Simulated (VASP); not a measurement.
Wanted: the native input for a VASP 6.6.1 run.

```
Task                   : single point
Functional             : PBEsol
Potentials or basis    : VASP PAW PBE potentials, release 64 (Te, Si)
Cutoff                 : 520 eV
k mesh                 : 8 × 8 × 4
Occupations            : fermi-dirac, width 0.05 eV
Spin                   : no spin polarisation
Ladder                 : free
Further INCAR settings : ALGO = Normal; EDIFF = 1e-07; NBANDS = 15
```

The structure of SiTe2 lies in POSCAR:

```
SiTe2
1.0
    3.8004703723      0.0000000000      0.0000000000
   -1.9002351861      3.2913038887      0.0000000000
    0.0000000000      0.0000000000      7.0790864000
Te Si
2 1
Direct
    0.6666666667      0.3333333333      0.2265916000
    0.3333333333      0.6666666667      0.7734084000
    0.0000000000      0.0000000000      0.0000000000
```

The cell comes from a database or a generator and needn't be the stable form of this composition.

The input as run:

INCAR

```
ALGO = Normal ; EDIFF = 1E-7
ENCUT = 520 ; GGA = PS
ISIF = 2 ; ISMEAR = -1
LASPH = True ; LCHARG = True
LELF = True ; LREAL = False
LVHAR = True ; LWAVE = False
NBANDS = 15 ; NELM = 100
PREC = Accurate ; SIGMA = 0.05
```

KPOINTS

```
k-points
0
Gamma
  8 8 4
```

Potentials or basis: VASP PAW PBE potentials, release 64 (Te, Si).

The run is started by

```console
$ cat potpaw_PBE.64/Te/POTCAR potpaw_PBE.64/Si/POTCAR > POTCAR
$ mpirun -np 1 vasp_std > vasp.out
```

Results of the run:

```
Pressure               : -1.4 GPa
Largest force          : 0.112 eV/Å
Band gap on the k mesh : none (metal or under the smearing width)
```

Caveat: the PAW data sets were made with another functional, which shifts forces and pressure a little; this functional lacks dispersion, which binds the layers, so the pressure and a relaxed spacing across them are unreliable.

It took 34 s on 1 thread of Intel(R) Xeon(R) Platinum 8488C (Sapphire Rapids), with other jobs on the host, peak memory 0.21 GiB.
